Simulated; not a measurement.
# Li2CuO2 (Immm): seeking the equilibrium cell

Aim: the volume at which the pressure of Li2CuO2 (Immm) vanishes.

Program: an electronic-structure code. Level of theory: DFT PBE+U (U_eff = 4 eV on Cu 3d), scalar-relativistic, plane waves, PAW. These are calculated values, not measurements.

These runs use a low cutoff (300 eV) and a coarse mesh on purpose, to show what cheap settings give: their numbers aren't properties of the material.

**1. The system as given**

Symmetry: Immm, No. 71, orthorhombic system. Conventional cell: a = 2.860 Å, b = 3.654 Å, c = 9.377 Å, α = 90.00°, β = 90.00°, γ = 90.00°. Li (site symmetry mm2) is surrounded by 4 O at 1.94 to 1.97 Å. Around Cu (site symmetry mmm) lie 4 O at 1.96 Å. O (site symmetry mm2) is surrounded by 4 Li at 1.94 to 1.97 Å and 2 Cu at 1.96 Å.

Structure file:

```xyz
5
Lattice="-1.4301 1.8272 4.6887 1.4301 -1.8272 4.6887 1.4301 1.8272 -4.6887" Properties=species:S:1:pos:R:3 pbc="T T T"
Li    0.0000    1.8272    2.6904
Li    1.4301    0.0000    1.9983
Cu    0.0000    1.8272    0.0000
O     0.0000    0.0000    3.3543
O     0.0000    0.0000    6.0231
```

The moments start at Cu 1.00 μB.

**2. First run, at the start cell**

input.yaml reads:

```yaml
crystal:
  lattice:
    - [-1.43011, 1.827235, 4.6887]
    - [1.43011, -1.827235, 4.6887]
    - [1.43011, 1.827235, -4.6887]
  atoms:
    - { symbol: Li, position: [0.7869, 0.2869, 0.5] }
    - { symbol: Li, position: [0.2131, 0.7131, 0.5] }
    - { symbol: Cu, position: [0.5, 0.0, 0.5], spin: 1.0 }
    - { symbol: O, position: [0.3577, 0.3577, 0.0] }
    - { symbol: O, position: [0.6423, 0.6423, 0.0] }
basis:
  ecutwfc: 300
  ecutrho_ratio: 4
kpoints:
  mp_grid: { grid: [6, 6, 6] }
hamiltonian:
  xc: pbe
  hubbard: { sites: [{ species: Cu, l: d, u_eff: 4.0 }] }
scf:
  occupations: { method: gaussian, width: 0.05 }
output:
  forces: true
  stress: true
  eigenvalues: true
  populations: true
  hubbard: { sites: [{ species: Cu, l: d }] }
magnetization:
  spin_polarized: true
```

Run with:

```bash
$ dft run input.yaml --threads 2 --pin off --max-ram 5120MiB --backend cpu --events-out ev --progress --plain --runs-dir out
```

The log of the run, shortened:

```text
Warning: basis.ecutwfc = 300 eV is below the records' recommended 420 eV, and the density's cutoff is lower with it unless basis.ecutrho_ratio is high enough to keep the records' density cutoff: compare with a run at a higher cutoff
Warning: basis.ecutrho_ratio = 4 (ecutrho = 1200 eV) is below the records' recommended 1680 eV
Warning: RAYON_NUM_THREADS=2 ignored (pool sized by the plan → 2); use --threads N
[...]
Li: projections on atomic orbitals take those of the free atom 1s2 2s1, of charge +0.00 (hamiltonian.pseudopotentials.projection_atoms); the dataset's partial waves leave at most 8.9e-11 of an orbital's norm unspanned inside its sphere
Cu: projections on atomic orbitals take those of the free atom [Ne] 3s2 3p6 3d10 4s1, of charge +0.00 (hamiltonian.pseudopotentials.projection_atoms); the dataset's partial waves leave at most 2.0e-6 of an orbital's norm unspanned inside its sphere
[...]
        0.000000       0.000000       2.862763
  P = ⅓ Tr σ = 3.1824 GPa (31.824 kbar)
--- Band table (eV; the first three rows and the last of 92) ---
[... band rows left out ...]
[...]
Occupation matrices written to <dir>
--- Löwdin populations: 5 sites ---
  site symbol       q [e]    m [muB]
     0     Li      2.2812    -0.0002
     1     Li      2.2812    -0.0002
     2     Cu     17.9568     0.5128
     3      O      7.1189     0.2401
     4      O      7.1189     0.2401
  spilling = 0.006564 (of n_electrons = 37.000000)
--- Occupation matrices: 1 shell (run DFT+U table (all-electron-ortho-atomic); ε = 1.95e-3) ---
  Cu2 d_3D: site group D2h (mmm)
  Cu2 d_3D up     Tr n = 4.9636  λ = 0.975 0.994 0.998 0.998 0.999  [x2-y2 0.86 Ag(1.00) | xz 1.00 B2g(1.00) | 3× yz 0.33 Ag(0.33)]
  Cu2 d_3D dn     Tr n = 4.4258  λ = 0.460 0.971 0.998 0.999 0.999  [xz 1.00 B2g(1.00) | x2-y2 0.86 Ag(1.00) | 3× yz 0.33 Ag(0.33)]
  Tr n, λ and their labels are of the run-group-symmetrised matrices; stabiliser: 8 of 16 elements of G0×{1,Θ} (closed), max defect 1.2e-15 at τ = 4.1e-4
```

It took 13 s on 2 threads of Intel Xeon at 2.50GHz (Skylake/Cascade Lake), shared host; peak memory 0.41 GiB.

Result: volume 9.802 Å³/atom, pressure 3.18 GPa, mesh gap 0.64 eV, moments in the atoms' spheres Cu 0.59; O 0.19 μB.

**3. The same volume, run 2**

Edit input.yaml of step 2 so:

```diff
@@ -15,3 +15,3 @@
 kpoints:
-  mp_grid: { grid: [6, 6, 6] }
+  mp_grid: { grid: [8, 8, 8] }
 hamiltonian:
@@ -21,2 +21,3 @@
   occupations: { method: gaussian, width: 0.05 }
+  lower_state_search: "off"
 output:
@@ -29 +30,7 @@
   spin_polarized: true
+checkpoint:
+  read: start.run
+  write: ck
+  compress: false
+  write_wavefunctions: false
+  write_every: 100000
```

It reads its starting density from start.run, saved by an earlier run on this cell.

Run with:

```bash
$ dft run input.yaml --threads 2 --pin off --max-ram 5120MiB --backend cpu --events-out ev --progress --plain --runs-dir out
```

The log of the run:

```text
Warning: basis.ecutwfc = 300 eV is below the records' recommended 420 eV, and the density's cutoff is lower with it unless basis.ecutrho_ratio is high enough to keep the records' density cutoff: compare with a run at a higher cutoff
Warning: basis.ecutrho_ratio = 4 (ecutrho = 1200 eV) is below the records' recommended 1680 eV
Warning: RAYON_NUM_THREADS=2 ignored (pool sized by the plan → 2); use --threads N
basis.fft_grid_basis auto: the FFT boxes are laid along the combinations [[1, 0, 1], [0, 1, 1], [0, 0, 1]] of the cell's own vectors, 3.654, 2.860 and 5.231 Å long. The dense box has 24×18×30 points. Along the cell's own vectors, as sized, it would have 30×30×30, 2.08 times as many. Of the 8 symmetry operations that the crystal satisfies within crystal.symmetry.tolerance (time reversal apart; of a slab, those that keep its plane) the dense box along the cell's own vectors carries 8, and the one as laid loses 6 of those. basis.fft_grid_basis: typed keeps the cell's own vectors: state it where this run's energies or levels are differenced outside the engine with another run's, or held beside a run that keeps those vectors.
Li: projections on atomic orbitals take those of the free atom 1s2 2s1, of charge +0.00 (hamiltonian.pseudopotentials.projection_atoms); the dataset's partial waves leave at most 8.9e-11 of an orbital's norm unspanned inside its sphere
Cu: projections on atomic orbitals take those of the free atom [Ne] 3s2 3p6 3d10 4s1, of charge +0.00 (hamiltonian.pseudopotentials.projection_atoms); the dataset's partial waves leave at most 2.0e-6 of an orbital's norm unspanned inside its sphere
O: projections on atomic orbitals take those of the free atom [He] 2s2 2p4, of charge +0.00 (hamiltonian.pseudopotentials.projection_atoms); the dataset's partial waves leave at most 1.9e-8 of an orbital's norm unspanned inside its sphere
Engine: dft, x86_64-unknown-linux-gnu
Pseudopotentials: kind: paw
Pseudopotential: Li, paw, valence charge 3, recommended cutoff 420 eV (normal), Li.paw
Pseudopotential: Cu, paw, valence charge 19, recommended cutoff 420 eV (normal), Cu.paw
Pseudopotential: O, paw, valence charge 6, recommended cutoff 420 eV (normal), O.paw
Functional definition: PBE
  parameter kappa = 0.804
  parameter beta = 0.06672455060314922
  exchange = pbe_x(kappa = kappa, mu = beta*pi^2/3)
  correlation = pbe_c(beta = beta)
Crystal: 5 atoms, lattice volume = 49.009 Å³
Basis set: ecut = 300 eV, 585 PW (Γ), FFT grids on a1+a3, a2+a3, a3, exchange–correlation on 48×36×60 points (8 copies of the dense FFT grid, shifted against one another)
Bands: 24, of which v1, the nominal top of the filled ones, is band 19 counted from 1 (18 counted from 0)
Symmetry: 8 space group operations
Space group: Immm (ITA 71), of the structure as read, at distance tolerance 3.7e-5 Å
Magnetic group: BNS 71.533 (UNI 631), of the structure as read, at distance tolerance 3.7e-5 Å
k-points: 95 of 512
Non-local potential: Li, projectors of the file, l = 0: 3, l = 1: 2, l = 2: 1
Non-local potential: Cu, projectors of the file, l = 0: 3, l = 1: 2, l = 2: 3, l = 3: 1
Non-local potential: O, projectors of the file, l = 0: 2, l = 1: 2, l = 2: 1
PAW form: soft (Blöchl's): semilocal exchange-correlation on the pseudo side does not see the compensation charge
PAW one-centre angular grid: Li, 110 points (default); XC on 64 Gauss nodes
PAW one-centre angular grid: Cu, 590 points (default); XC on 64 Gauss nodes
PAW one-centre angular grid: O, 110 points (default); XC on 64 Gauss nodes
Initial density: read from a saved state, or passed on in memory by an earlier SCF of this step, an earlier step, the calling program or the single point that the run made first
Starting moments: Σ|m| = 1 μB on 1 of 5 sites; this step starts from the density that it was given
Initial wavefunctions: pseudopotential atomic-orbital guess
Functional: x = pbe(κ = 0.804, μ = 0.2195149727645171), c = pbe(β = 0.06672455060314922)
iter 1 solved again at ethr=4.20e-8 eV; its pass at ethr=3.10e-3 eV (dr2=1.55e-5 eV) is discarded
SCF iter   1: F=—  HF=-8169.517187 eV  |F-HF|=—  |Δ(HF+E_count)|=         —  Δρ=4.21e-5 (↑4.21e-5 ↓3.54e-5)  dr2=5.20e-7  dr2_m=5.13e-8  M=1.000 μB ∫|m|=1.091 μB  β_m=0.30  ethr=4.20e-8  ⟨swp⟩=3.0  Hψ=29406  notcnv=0
preconditioner: auto → none  [insulator: Δε(μ)=0.600 eV  Ē_g=13.467 eV  σ=0.050 eV  W_gap=1.00  n_scr=10 (ndim 8)  ℏωp=26.5 eV  f_vac=0.106  D(μ)=0.00/eV (n_scr^D=0)  ε∞_Penn≈4.9]
SCF iter   2: F=—  HF=-8169.517187 eV  |F-HF|=—  |Δ(HF+E_count)|=   8.67e-7  Δρ=2.97e-5 (↑2.97e-5 ↓2.72e-5)  dr2=3.37e-7  dr2_m=3.45e-8  M=1.000 μB ∫|m|=1.091 μB  β_m=0.60  ethr=1.41e-9  ⟨swp⟩=2.5  Hψ=6894  notcnv=0
SCF iter   3: F=—  HF=-8169.517189 eV  |F-HF|=—  |Δ(HF+E_count)|=   1.10e-6  Δρ=2.99e-5 (↑1.55e-5 ↓2.99e-5)  dr2=6.71e-7  dr2_m=2.90e-8  M=1.000 μB ∫|m|=1.091 μB  β_m=0.44  ethr=9.10e-10  ⟨swp⟩=2.0  Hψ=6935  notcnv=0
iter 4 did not close the SCF: its close was put off for a magnetic moment that had not settled (scf_convergence_deferred on its scf_iter line)
SCF iter   4: F=-8169.517188 eV  HF=-8169.517188 eV  |F-HF|=1.58e-8  |Δ(HF+E_count)|=   1.42e-7  Δρ=7.70e-6 (↑3.51e-6 ↓7.70e-6)  dr2=3.24e-8  dr2_m=3.80e-9  M=1.000 μB ∫|m|=1.091 μB  β_m=0.38  ethr=2.70e-10  ⟨swp⟩=2.0  Hψ=16391  notcnv=0
SCF iter   5: F=-8169.517188 eV  HF=-8169.517188 eV  |F-HF|=1.49e-9  |Δ(HF+E_count)|=   4.00e-9  Δρ=2.05e-6 (↑1.20e-6 ↓2.05e-6)  dr2=9.13e-10  dr2_m=6.35e-10  M=1.000 μB ∫|m|=1.091 μB  ethr=8.76e-11  ⟨swp⟩=1.9  Hψ=12644  notcnv=0
SCF 1 converged in 5 iterations: F = -8169.517188 eV  dr2 = 9.13e-10
SCF converged after 5 iterations
Magnetization: 1.0000 μB (19.0000 up, 18.0000 down)
Absolute magnetization: 1.0778 μB (∫|ρ↑−ρ↓|, with the PAW one-centre terms)
Spin contamination: 0.0015 ħ² per cell (⟨S²⟩ above its minimum at these occupations)
Per-site moments (μB) at R_I (Å): [(0.005270683179097299, 0.8019468298380016), (0.005270683179097322, 0.8019468298380016), (0.5874848382007778, 0.8068407946907185), (0.18605660263984317, 0.8019468298380016), (0.18605660263984322, 0.8019468298380016)]
Free energy (F): -8169.517188 eV
Harris-Foulkes:  -8169.517188 eV  (|F-HF|=1.49e-9)
Internal energy: -8169.517188 eV  (E = F + TS)
E sigma→0 (E₀):  -8169.517188 eV
Fermi energy:    7.066136 eV
--- Per-component energies (eV) ---
  E_band       = -719.804598
  E_kinetic    = 700.604794
  E_local      = -6651.874481  (includes V_loc(G=0)·N_el)
  E_nonlocal   = 426.258910
  E_hartree    = 2860.456249
  E_xc         = -260.932894
  E_vxc        = -334.523509  (∫ρ·V_xc dr)
  E_hubbard    = 0.634554  (on-site DFT+U / exact-exchange correction)
  E_vhub       = -17.509486  (the Hubbard potential's part of the band-sum identity)
  E_paw        = -2027.735080  (= ΣΔE_a)
  E_vpaw       = -563.684743  (= ΣTr[D̂ρ^β])
  E_aug_tail   = 0.009944  (compensation charges beyond the density's cutoff)
  E_ewald      = -3216.939185
  E_smearing   = -0.000000  (= −TS)
  E_closure    = 0.000000  (closes the sum)
  Σ components = -8169.517188   (vs F -8169.517188, Δ=0.00e0)
--- Forces (eV/Å), atoms counted from 1 ---
  atom   1  Li     0.00000000     0.00000000     0.09043250
  atom   2  Li     0.00000000     0.00000000    -0.09043250
  atom   3  Cu     0.00000000     0.00000000     0.00000000
  atom   4  O      0.00000000     0.00000000    -0.29935360
  atom   5  O      0.00000000     0.00000000     0.29935360
  max |Σ_I F_I| component: 5.55e-17 eV/Å
--- Stress (GPa, compression-positive) ---
        5.195836       0.000000       0.000000
        0.000000       1.660340       0.000000
        0.000000       0.000000       2.964436
  P = ⅓ Tr σ = 3.2735 GPa (32.735 kbar)
--- Band table (eV; the first three rows and the last of 190) ---
  k-point 0 ↑: bands = ["-106.1617", "-63.7972", "-63.7846", "-62.9246", "-37.4114", "-37.2564", "-11.6201", "-10.7113", "0.1478", "0.1982", "1.3983", "2.1049", "2.4863", "3.3934", "3.9672", "4.3057", "4.7223", "4.7373", "6.2580", "9.0159", "12.5519", "16.8948", "17.1937", "18.2667"]
  k-point 1 ↑: bands = ["-106.1608", "-63.7962", "-63.7864", "-62.9236", "-37.3973", "-37.2650", "-11.5166", "-10.7281", "0.2624", "0.3385", "1.4716", "2.0507", "2.2603", "3.2547", "4.1052", "4.1148", "4.4090", "4.5351", "6.2073", "9.5972", "13.2575", "15.6668", "18.0197", "18.1830"]
  k-point 2 ↑: bands = ["-106.1612", "-63.7955", "-63.7936", "-62.9237", "-37.3636", "-37.2860", "-11.2581", "-10.7667", "0.4575", "0.8182", "1.6492", "1.6808", "1.7256", "3.1864", "3.4112", "3.8516", "4.3579", "4.5251", "6.1698", "10.3046", "14.5427", "15.3109", "17.2139", "17.3046"]
  k-point 94 ↓: bands = ["-105.3683", "-62.7894", "-62.7763", "-62.6366", "-37.4016", "-37.2494", "-11.0881", "-10.6584", "0.8563", "2.0777", "2.5819", "2.9097", "2.9298", "2.9352", "3.6087", "4.1503", "4.6170", "5.5561", "8.4217", "10.3161", "12.7153", "16.6212", "17.6710", "18.4137"]
Occupation matrices written to <dir>
--- Löwdin populations: 5 sites ---
  site symbol       q [e]    m [muB]
     0     Li      2.2813    -0.0002
     1     Li      2.2813    -0.0002
     2     Cu     17.9568     0.5129
     3      O      7.1189     0.2400
     4      O      7.1189     0.2400
  spilling = 0.006566 (of n_electrons = 37.000000)
--- Occupation matrices: 1 shell (run DFT+U table (all-electron-ortho-atomic); ε = 1.09e-3) ---
  Cu2 d_3D: site group D2h (mmm)
  Cu2 d_3D up     Tr n = 4.9636  λ = 0.975 0.994 0.998 0.998 0.999  [x2-y2 0.86 Ag(1.00) | xz 1.00 B2g(1.00) | 3× yz 0.33 Ag(0.33)]
  Cu2 d_3D dn     Tr n = 4.4257  λ = 0.460 0.971 0.998 0.999 0.999  [xz 1.00 B2g(1.00) | x2-y2 0.86 Ag(1.00) | 3× yz 0.33 Ag(0.33)]
  Tr n, λ and their labels are of the run-group-symmetrised matrices; stabiliser: 8 of 16 elements of G0×{1,Θ} (closed), max defect 1.2e-15 at τ = 2.3e-4
```

Run time: 16 s. Hardware: 2 threads of Intel Xeon at 2.50GHz (Skylake/Cascade Lake), shared host; peak memory 0.46 GiB.

This gives: volume 9.802 Å³/atom, pressure 3.27 GPa, gap on the mesh 0.60 eV, moments in the atoms' spheres Cu 0.59; O 0.19 μB.

(Continued in part 2 of 3.)
